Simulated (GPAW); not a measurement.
Crystal: Sb.

```
Sb
1.0
     3.13680    0.00000    0.00000
    -0.04133    3.16255    0.00000
    -1.56161   -1.53378    2.71745
Sb
1
Direct
  0.00000 0.00000 0.00000
```

This isn't the form of Sb at room conditions, which is rhombohedral.

The cell isn't the ideal one: cell sheared at random, sigma 0.01, atoms nudged by 0.01 Å.

* Program: GPAW 26.7.0
* Task: relaxation of cell and atoms
* Functional: OLYP
* Dispersion: D3
* Potentials or basis: PAW data sets generated in the run's folder for this functional
* Cutoff: 600 eV
* Basis: pw
* k mesh: 6 × 6 × 6
* Occupations: fermi-dirac, width 0.05 eV
* Spin: no spin polarisation

At the start: pressure -2.4 GPa; volume 26.96 Å³/atom.

**Question.** Where does the relaxation end?

**Answer.** Over 28 steps the energy falls by 272.9 meV/atom and the volume is 27.95 Å³/atom (+3.7 %); space group Pm-3m (No. 221, to 0.05 Å).

The path:
```tsv
step	energy change (eV)	largest force (eV/Å)	pressure (GPa)	volume (Å³)
1	0.0000	0.0000	-2.41	26.96
2	-0.0077	0.0000	-1.55	26.49
3	-0.0150	0.0000	0.46	25.52
4	-0.0159	0.0000	0.33	25.55
5	0.0265	0.0000	-0.68	26.52
6	-0.0270	0.0000	-1.43	26.04
7	-0.0214	0.0000	-0.90	26.02
8	-0.0393	0.0000	-0.50	25.64
9	-0.0107	0.0000	1.41	24.88
10	-0.0387	0.0000	-0.35	25.53
11	0.0272	0.0000	0.57	26.52
12	-0.1142	0.0000	-0.05	28.69
13	-0.1733	0.0000	-0.60	28.22
14	-0.1949	0.0000	-2.84	29.93
15	-0.2403	0.0000	-0.66	28.50
16	-0.2521	0.0000	-0.58	28.51
17	-0.2576	0.0000	-0.20	28.33
18	-0.2626	0.0000	0.20	28.07
19	-0.2687	0.0000	0.36	27.89
20	-0.2691	0.0000	0.52	27.79
21	-0.2717	0.0000	0.01	27.99
22	-0.2719	0.0000	-0.11	28.04
23	-0.2722	0.0000	-0.25	28.11
24	-0.2725	0.0000	-0.24	28.10
25	-0.2727	0.0000	-0.13	28.04
26	-0.2728	0.0000	-0.05	28.00
27	-0.2728	0.0000	0.04	27.96
28	-0.2729	0.0000	0.05	27.95
```

Final structure:
```
Sb
1.0
     4.11898   -1.03511   -0.61518
    -1.11633    4.10909    0.54013
    -2.15981   -0.84861    1.95924
Sb
1
Cartesian
  0.0000 0.0000 0.0000
```

Caveat: the k mesh is coarse (spacing up to 0.39 Å⁻¹), so the values aren't converged; the real-space grid changes only in steps as the cell moves; pairwise dispersion overbinds metals, which lowers pressure and volume.

Run time: the OLYP+D3 cell relaxation behind this needed 19 min (wall time) on one thread of Arm Neoverse V1. The host was shared, so the time is rough.
